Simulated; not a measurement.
The following input was run with an electronic-structure code.

```yaml
crystal:
  lattice:
    - [-4.239, 4.239, 3.59275]
    - [4.239, -4.239, 3.59275]
    - [4.239, 4.239, -3.59275]
  atoms:
    - { symbol: Tl, position: [0.25, 0.25, 0.0] }
    - { symbol: Tl, position: [0.75, 0.75, 0.0] }
    - { symbol: In, position: [0.75, 0.25, 0.5] }
    - { symbol: In, position: [0.25, 0.75, 0.5] }
    - { symbol: Te, position: [0.68, 0.18, 0.86] }
    - { symbol: Te, position: [0.18, 0.32, 0.5] }
    - { symbol: Te, position: [0.32, 0.82, 0.14] }
    - { symbol: Te, position: [0.82, 0.68, 0.5] }
basis:
  ecutwfc: 420
kpoints:
  mp_grid: { grid: [4, 4, 4] }
hamiltonian:
  xc: pbe
  dispersion: d3bj
scf:
  occupations: { method: gaussian, width: 0.1 }
output:
  forces: true
  stress: true
  eigenvalues: true
```

Run as
```bash
dft run input.yaml --threads 2 --pin off --max-ram 5120MiB --backend cpu --events-out ev --progress --plain --runs-dir out
```

The calculation used an electronic-structure code, DFT PBE+D3(BJ), scalar-relativistic, plane waves, PAW.

From the run's log, abridged (iterations and final results):

```
SCF iter   1: F=—  HF=-62009.591032 eV  |F-HF|=—  |Δ(HF+E_count)|=         —  Δρ=9.62e-4  dr2=2.26e-3  ethr=1.77e-3  ⟨swp⟩=7.5  Hψ=3784  notcnv=0  defer=1
SCF iter   2: F=—  HF=-62009.586356 eV  |F-HF|=—  |Δ(HF+E_count)|=   4.68e-3  Δρ=5.98e-4  dr2=7.91e-4  ethr=1.95e-6  ⟨swp⟩=3.0  Hψ=1880  notcnv=0  defer=1
SCF iter   3: F=—  HF=-62009.586504 eV  |F-HF|=—  |Δ(HF+E_count)|=   1.48e-4  Δρ=2.85e-4  dr2=1.93e-4  ethr=6.82e-7  ⟨swp⟩=2.0  Hψ=1308  notcnv=0
automatic band count: iteration 3 solves 68 bands in place of 70: the levels show a gap, and the empty bands left out lie too high to hold charge; the band table lists the bands solved (type scf.n_extra_bands for more)
SCF iter   4: F=—  HF=-62009.586660 eV  |F-HF|=—  |Δ(HF+E_count)|=   1.56e-4  Δρ=8.55e-5  dr2=1.40e-5  ethr=1.66e-7  ⟨swp⟩=2.0  Hψ=1350  notcnv=0
SCF iter   5: F=—  HF=-62009.586762 eV  |F-HF|=—  |Δ(HF+E_count)|=   1.02e-4  Δρ=3.51e-5  dr2=2.21e-6  ethr=1.21e-8  ⟨swp⟩=2.0  Hψ=1330  notcnv=0
SCF iter   6: F=-62009.586761 eV  HF=-62009.586761 eV  |F-HF|=1.35e-9  |Δ(HF+E_count)|=   6.90e-7  Δρ=2.95e-6  dr2=3.52e-8  ethr=8.62e-11  ⟨swp⟩=8.0  Hψ=4680  notcnv=0
SCF 1 converged in 6 iterations: F = -62009.586761 eV  dr2 = 3.52e-8
SCF converged after 6 iterations
Free energy (F): -62009.586761 eV
Harris-Foulkes:  -62009.586761 eV  (|F-HF|=1.35e-9)
Internal energy: -62009.586761 eV  (E = F + TS)
E sigma→0 (E₀):  -62009.586761 eV
Entropy (-TS):    0.000000 eV ( 0.000 meV/atom)
Fermi energy:    8.741316 eV
--- Per-component energies (eV) ---
  E_band       = -1158.378219
  E_kinetic    = 1873.366937
  E_local      = -9560.981701  (includes V_loc(G=0)·N_el)
  E_nonlocal   = 130.064290
  E_hartree    = 4984.408529
  E_xc         = -1390.358824
  E_vxc        = -900.349718  (∫ρ·V_xc dr)
  E_paw        = -47285.755386  (= ΣΔE_a)
  E_vpaw       = -2669.296747  (= ΣTr[D̂ρ^β])
  E_aug_tail   = -0.000569  (compensation charges beyond the density's cutoff)
  E_ewald      = -10757.386496
  E_disp       = -2.943543  (pairwise vdW)
  E_smearing   =  0.000000  (= −TS)
--- Forces (eV/Å), atoms counted from 1 ---
  atom   1  Tl     0.00000000     0.00000000     0.00000000
  atom   2  Tl     0.00000000     0.00000000     0.00000000
  atom   3  In     0.00000000     0.00000000     0.00000000
  atom   4  In     0.00000000     0.00000000     0.00000000
  atom   5  Te     0.24640860     0.24640860     0.00000000
  atom   6  Te    -0.24640860     0.24640860     0.00000000
  atom   7  Te    -0.24640860    -0.24640860     0.00000000
  atom   8  Te     0.24640860    -0.24640860     0.00000000
--- Stress (GPa, compression-positive) ---
        0.598503       0.000000       0.000000
        0.000000       0.598503       0.000000
        0.000000       0.000000       0.771515
  P = ⅓ Tr σ = 0.6562 GPa (6.562 kbar)
--- Band table (eV; the first three rows and the last of 13) ---
  k-point 0: bands = ["-27.9843", "-27.9843", "-27.9834", "-27.9826", "-27.9778", "-27.9773", "-27.9759", "-27.9759", "-27.9041", "-27.9035", "-27.9030", "-27.9030", "-27.8792", "-27.8790", "-27.8790", "-27.8781", "-27.8663", "-27.8661", "-27.8649", "-27.8649", "-6.3727", "-6.3727", "-6.3061", "-6.2882", "-6.2139", "-6.2025", "-6.2025", "-6.1728", "-6.1611", "-6.0995", "-3.4240", "-2.7844", "-2.7573", "-2.7565", "-2.7565", "-2.5681", "-2.5525", "-2.5504", "-2.5067", "-2.5067", "-2.4322", "-1.8872", "-1.6082", "-1.6082", "2.3506", "3.2447", "3.8936", "4.3304", "4.3578", "4.7742", "4.7742", "4.9829", "4.9829", "5.5268", "7.3001", "7.3001", "7.6940", "7.7174", "10.2606", "11.0267", "11.5622", " ...
  k-point 1: bands = ["-27.9844", "-27.9843", "-27.9832", "-27.9827", "-27.9777", "-27.9772", "-27.9761", "-27.9759", "-27.9040", "-27.9036", "-27.9030", "-27.9030", "-27.8791", "-27.8790", "-27.8789", "-27.8783", "-27.8662", "-27.8660", "-27.8651", "-27.8649", "-6.3728", "-6.3708", "-6.3061", "-6.2848", "-6.2151", "-6.2028", "-6.2025", "-6.1730", "-6.1608", "-6.0997", "-3.2715", "-2.7864", "-2.7801", "-2.7288", "-2.7171", "-2.5798", "-2.5537", "-2.5506", "-2.5077", "-2.5066", "-2.4344", "-1.9905", "-1.7797", "-1.6570", "2.2671", "2.9671", "3.5142", "3.7636", "4.6228", "4.9784", "5.4800", "5.4862", "5.9243", "5.9917", "6.6882", "7.5562", "7.6596", "7.9052", "9.8953", "10.2861", "10.7325", "1 ...
  k-point 2: bands = ["-27.9845", "-27.9843", "-27.9829", "-27.9828", "-27.9776", "-27.9769", "-27.9765", "-27.9759", "-27.9038", "-27.9038", "-27.9030", "-27.9029", "-27.8790", "-27.8788", "-27.8788", "-27.8786", "-27.8662", "-27.8658", "-27.8653", "-27.8649", "-6.3729", "-6.3688", "-6.3061", "-6.2815", "-6.2162", "-6.2031", "-6.2025", "-6.1732", "-6.1606", "-6.1000", "-3.0366", "-2.7902", "-2.7836", "-2.7371", "-2.6628", "-2.6035", "-2.5570", "-2.5487", "-2.5089", "-2.5065", "-2.4364", "-2.2146", "-1.8959", "-1.7086", "2.3272", "2.7788", "3.2400", "3.3019", "5.0288", "5.2246", "5.7208", "6.1345", "6.7429", "6.7715", "6.8788", "7.3368", "7.3586", "7.6484", "9.6350", "10.0141", "10.3968", "1 ...
  k-point 12: bands = ["-27.9846", "-27.9842", "-27.9828", "-27.9828", "-27.9769", "-27.9769", "-27.9767", "-27.9764", "-27.9038", "-27.9038", "-27.9031", "-27.9029", "-27.8792", "-27.8788", "-27.8788", "-27.8783", "-27.8658", "-27.8658", "-27.8654", "-27.8652", "-6.3688", "-6.3688", "-6.3062", "-6.2744", "-6.2186", "-6.2031", "-6.2031", "-6.1744", "-6.1606", "-6.1008", "-2.8365", "-2.7857", "-2.6784", "-2.6784", "-2.5769", "-2.5623", "-2.5450", "-2.5086", "-2.5086", "-2.4417", "-2.3052", "-2.2636", "-2.2636", "-2.1679", "1.6243", "2.0671", "2.9739", "4.6670", "5.6751", "6.2335", "6.2938", "6.2938", "6.5977", "6.5977", "7.1542", "7.1542", "7.8357", "8.4374", "9.0452", "9.8662", "10.8738", "1 ...
```

The run converged.

It took 5.8 s on 2 threads of Arm Neoverse V2 (shared host), peak memory 0.67 GiB.

The k mesh is coarse. Spin–orbit coupling is left out, which can shift energies with elements as heavy as these.